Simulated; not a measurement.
Li2O2 (P6_3/mmc) from a database of computed structures at its r2SCAN geometry, run in a plane-wave code at 2 levels of theory. No spin polarisation and no zero-point or thermal motion.

The r2SCAN input:
```yaml
crystal:
  lattice:
    - [3.1118157998, 0.0, 0.0]
    - [-1.5559078999, 2.6949115346, 0.0]
    - [0.0, 0.0, 7.5954007063]
  atoms:
    - { symbol: Li, position: [0.0, 0.0, 0.0] }
    - { symbol: Li, position: [0.0, 0.0, 0.5] }
    - { symbol: Li, position: [0.3333333333, 0.6666666667, 0.25] }
    - { symbol: Li, position: [0.6666666667, 0.3333333333, 0.75] }
    - { symbol: O, position: [0.3333333333, 0.6666666667, 0.6493997888] }
    - { symbol: O, position: [0.6666666667, 0.3333333333, 0.1493997888] }
    - { symbol: O, position: [0.6666666667, 0.3333333333, 0.3506002112] }
    - { symbol: O, position: [0.3333333333, 0.6666666667, 0.8506002112] }
kpoints:
  mp_grid: { grid: [12, 12, 4] }
  band_path:
    path:
      - [0.0, 0.0, 0.0]
      - [0.5, 0.0, 0.0]
      - [0.3333333333, 0.3333333333, 0.0]
      - [0.0, 0.0, 0.5]
      - [0.5, 0.0, 0.5]
      - [0.3333333333, 0.3333333333, 0.5]
      - [-0.104167, 0.0, 0.0]
    npoints: 1
hamiltonian:
  xc: r2scan
scf:
  occupations: { method: fixed }
  n_extra_bands: 6
output:
  forces: true
  stress: true
  eigenvalues: true
```

Main results, then, where recorded, the levels near the gap in eV from the Fermi energy (columns number the bands from 0), one row a point of the path (Γ, M, K, A, L, H, Γ–M (0.21)):
```
Crystal: 8 atoms, lattice volume = 63.696 Å³
Symmetry: 24 space group operations
Space group: P63/mmc (ITA 194)
```
```
Basis set: ecut = 500 eV, 1599 PW (Γ)
k-points: 57 of 576
SCF converged after 6 iterations
Free energy (F): -3096.688063 eV
Fermi energy:    4.281542 eV
--- Forces (eV/Å), atoms counted from 1 ---
  atom   1  Li      0.00000      0.00000      0.00000
  atom   2  Li      0.00000      0.00000      0.00000
  atom   3  Li      0.00000      0.00000      0.00000
  atom   4  Li      0.00000      0.00000      0.00000
  atom   5  O       0.00000      0.00000      0.00011
  atom   6  O       0.00000      0.00000      0.00011
  atom   7  O       0.00000      0.00000    -0.00011
  atom   8  O       0.00000      0.00000    -0.00011
--- Stress (GPa, compression-positive) ---
       -0.000122       0.000000       0.000000
        0.000000      -0.000122       0.000000
        0.000000       0.000000      -0.000130
  P = ⅓ Tr σ = -0.0001 GPa (-0.001 kbar)
```
```tsv
band_14	band_15	band_16	band_17	band_18	band_19	band_20
-0.278	-0.278	-0.005	-0.005	2.832	5.262	7.076
-2.285	-2.171	-0.998	-0.161	3.735	4.796	8.780
-1.909	-1.909	-1.638	-1.054	4.347	4.347	10.793
-0.139	-0.139	-0.139	-0.139	4.067	4.067	7.572
-1.983	-1.983	-0.561	-0.561	4.070	4.070	9.394
-1.585	-1.585	-1.343	-1.343	4.136	4.136	11.085
-0.576	-0.378	-0.220	0.000	2.919	5.248	7.348
```

The r2SCAN gap is indirect, 2.83 eV (Γ–M (0.21 of the way from Γ) to Γ), below the direct gap of 2.84 eV at Γ. Least and direct gap differ so little that the kind isn't settled.

**Question.** In the first input these blocks are replaced (the band path and keys that only write files left aside):
```yaml
kpoints:
  mp_grid: { grid: [6, 6, 2] }
hamiltonian:
  xc: hse06
```
What comes out?

**Answer.**
```
Basis set: ecut = 420 eV, 1249 PW (Γ)
k-points: 14 of 72
Exchange kernel: α = 0.2500, screened, ω = 0.2079 Å⁻¹, Wigner–Seitz truncation, v(0) = 1037.9861 eV·Å³, q-mesh 6×6×2
hybrid outer 1: dexx = +1.436e-2 eV, tail = 4.95e-5 eV
hybrid outer 2: dexx = +5.589e-7 eV, tail = 1.87e-8 eV, Δε = 3.66e-3 eV, ΔF = 1.83e-2 eV/Å
hybrid outer 3: dexx = +4.816e-10 eV, tail = 1.57e-10 eV, Δε = 4.12e-5 eV, ΔF = 1.94e-4 eV/Å
hybrid SCF converged: 3 outer / 13 inner (+3 warm-up)
Free energy (F): -3089.044481 eV
Fermi energy:    3.363977 eV
--- Forces (eV/Å), atoms counted from 1 ---
  atom   1  Li      0.00000      0.00000      0.00000
  atom   2  Li      0.00000      0.00000      0.00000
  atom   3  Li      0.00000      0.00000      0.00000
  atom   4  Li      0.00000      0.00000      0.00000
  atom   5  O       0.00000      0.00000      0.72557
  atom   6  O       0.00000      0.00000      0.72557
  atom   7  O       0.00000      0.00000    -0.72557
  atom   8  O       0.00000      0.00000    -0.72557
--- Stress (GPa, compression-positive) ---
        0.539390       0.000000       0.000000
        0.000000       0.539390       0.000000
        0.000000       0.000000      -4.342355
  P = ⅓ Tr σ = -1.0879 GPa (-10.879 kbar)
```
```tsv
band_14	band_15	band_16	band_17	band_18	band_19	band_20
-0.284	-0.284	0.000	0.000	4.443	7.168	8.212
-2.392	-2.253	-1.048	-0.159	5.410	6.652	9.900
-1.973	-1.973	-1.725	-1.101	6.114	6.114	11.999
-0.139	-0.139	-0.139	-0.139	5.790	5.790	8.799
-2.050	-2.050	-0.582	-0.582	5.799	5.799	10.598
-1.622	-1.622	-1.409	-1.409	5.887	5.887	12.304
-0.594	-0.391	-0.214	0.007	4.531	7.159	8.488
```
The HSE06 gap is indirect, 4.436 eV (Γ–M (0.21 of the way from Γ) to Γ), below the direct gap of 4.443 eV at Γ. Least and direct gap differ so little that the kind isn't settled. The mean pressure at these positions is -1.1 GPa, compression counted positive. (The program warns that its thresholds are loose for a hybrid's stress.)

Small level splittings and stresses of the hybrids carry the error of their coarser meshes.

Totals of different functionals can't be compared.

Time and hardware: 5 timed runs behind this (inputs of 8 atoms) took 1.6 to 18 s of wall time each (median 9.5 s), on 4 threads of Intel Xeon Platinum 8488C (Sapphire Rapids). For example: r2SCAN single point, 2.2 s; r2SCAN relaxation, 12 s; HSE06 single point, 18 s. Launch command: `dft run input.yaml --threads 4 --pin off --max-ram 6451MiB --backend cpu --events-out ev --progress --plain --runs-dir out`. The times give a sense of scale, and aren't a controlled comparison. The hosts were shared with other jobs. The program was a development build.
